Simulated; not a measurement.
CSO, space group R3m: an equation of state with a fit, run with the DFT code, driven from Python.

`eos_cso.py`:
```python
"""Energy against volume for CSO, with a fit."""

import dft as az
import numpy as np

vectors0 = np.array([
    [3.29398903, 1.90178545, 2.02351958],
    [-3.29398903, 1.90178545, 2.02351958],
    [0.0, -3.8035709, 2.02351958],
])
sites = [
    ("C", (0.797703, 0.797703, 0.797703)),
    ("S", (0.541004, 0.541004, 0.541004)),
    ("O", (0.991493, 0.991493, 0.991493)),
]


def on_lattice(cell):
    crystal = az.Crystal(lattice=az.Lattice.of(cell))
    for symbol, position in sites:
        crystal = crystal.atom(symbol, position)
    return crystal


def main() -> None:
    # uniform scaling of the cell
    volumes, energies = [], []
    for scale in np.linspace(0.95, 1.07, 5):
        cell = vectors0 * scale ** (1 / 3)
        setup = (
            on_lattice(cell).calculation()
            .pseudopotentials("paw")
            .basis(450)
            .occupations("Fixed")
            .kpoints(4, 4, 4)
        )
        rep = setup.run().report
        volumes.append(abs(np.linalg.det(cell)) / len(sites))
        energies.append(rep["free_energy_ev"] / len(sites))
        print(f"V = {volumes[-1]:8.4f} A^3/atom  F = {energies[-1]:.5f} eV/atom")

    # third-order Birch-Murnaghan: a cubic in V^(-2/3)
    x = np.array(volumes) ** (-2 / 3)
    poly = np.polynomial.Polynomial.fit(x, energies, 3).convert()
    roots = poly.deriv().roots()
    x0 = min((r.real for r in roots if abs(r.imag) < 1e-9 and poly.deriv(2)(r.real) > 0), key=lambda r: abs(r - x.mean()))
    v0 = x0 ** -1.5
    b0 = 4 / 9 * poly.deriv(2)(x0) * v0 ** (-7 / 3) * 160.21766
    b1 = 4 + 2 / 3 * x0 * poly.deriv(3)(x0) / poly.deriv(2)(x0)
    print(f"V0 = {v0:.4f} A^3/atom, B0 = {b0:.1f} GPa, dB/dP = {b1:.2f}")


if __name__ == "__main__":
    main()
```

Its results, one of them left out:

| V (Å³/atom) | F less the lowest row shown (meV/atom) |
| --- | --- |
| 24.085 | ? |
| 24.845 | 1.99 |
| 25.606 | 0.00 |
| 26.367 | 6.65 |
| 27.127 | 20.74 |

What is the missing energy at 24.085 Å³ an atom?

A third-order Birch-Murnaghan fit, E = E0 + (9 V0 B0 / 16) [(t - 1)³ B' + (t - 1)² (6 - 4t)] with t = (V0/V)^(2/3), through the 4 rows shown gives V0 = 25.386 Å³, B0 = 63.3 GPa, B' = 4.06 and E0 = -0.37 meV. At V = 24.085 Å³, t = 1.03570, and the fit extrapolates to 14.03 meV. The run gave 13.97 meV, a miss of 0.06 meV.

What to keep in mind:
- Shape and fractional positions are held along the curve, so the bulk modulus is an upper value where they are free to relax, by a factor of two or more in layered or hydrogen-bonded cells.
- No functional is typed, so the default, PBE, holds.
- This cell is a computed structure, which may not be the phase found in nature.
- Cost: about 2.7 core-seconds.
